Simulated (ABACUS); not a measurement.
ZnS (Wurtzite-6H):

```
Zn S
1.0
     3.81200    0.00000    0.00000
    -1.90600    3.30129    0.00000
     0.00000    0.00000   18.68999
Zn S
6 6
Cartesian
  0.0000 2.2009 15.5749
  1.9060 1.1004 6.2299
  1.9060 1.1004 12.4601
  0.0000 2.2009 3.1151
  0.0000 0.0000 9.3450
  0.0000 0.0000 0.0000
  0.0000 2.2009 17.9112
  1.9060 1.1004 8.5662
  1.9060 1.1004 14.7963
  0.0000 2.2009 5.4513
  0.0000 0.0000 11.6812
  0.0000 0.0000 2.3362
```

- Program: ABACUS 3.10.1
- Task: single point
- Functional: PBE
- Potentials or basis: PseudoDojo NC SR 0.4.1 PBE standard
- Cutoff: 1143 eV
- Density cutoff: 4572 eV
- Basis: plane waves
- k mesh: 8 × 8 × 2
- Occupations: fermi-dirac, width 0.05 eV
- Spin: no spin polarisation

On this cell: largest force 0.030 eV/Å; band gap on the k mesh 2.17 eV, direct.

The same run follows on a disturbed copy (atoms moved at random, drawn with an rms of 0.05 Å):

```
Zn S
1.0
     3.81200    0.00000    0.00000
    -1.90600    3.30129    0.00000
     0.00000    0.00000   18.68999
Zn S
6 6
Direct
  0.32928 0.65785 0.83269
  0.66986 0.32603 0.33231
  0.66144 0.33516 0.66366
  0.33240 0.67276 0.16646
  0.00386 0.00408 0.49906
  0.00418 0.00725 0.00148
  0.33697 0.66607 0.95964
  0.67533 0.34077 0.45539
  0.65908 0.33064 0.79245
  0.33099 0.67368 0.29064
  0.99461 0.98980 0.62586
  0.01096 0.00362 0.12645
```

Question: What changes?

Answer: The energy moves by +6.3 meV/atom; largest force 0.629 eV/Å; band gap on the k mesh 2.10 eV, direct.

Forces in eV/Å, atoms in the order of the input:
```
Zn  -0.160  0.131  0.233
Zn  -0.240  0.272 -0.213
Zn   0.127 -0.280  0.548
Zn   0.314 -0.074  0.007
Zn   0.062  0.045 -0.004
Zn   0.079 -0.152 -0.069
S   -0.084  0.150 -0.176
S   -0.084 -0.081  0.453
S    0.189 -0.130 -0.380
S    0.281 -0.282  0.117
S   -0.129  0.319 -0.418
S   -0.357  0.082 -0.098
```

Caveats: the cell's inner coordinates are idealised or old, which leaves forces on the atoms.

A k mesh can miss the band edges.

Cost: of two timed runs behind this (PBE single point; inputs of 12 atoms), the shorter took 4.3 min of wall time and the longer 15 min, on 4 MPI ranks of Intel Xeon Platinum 8375C (Ice Lake). Launch command: `OMP_NUM_THREADS=1 mpirun -np 4 abacus > log`. The hosts were shared, so the times are rough.
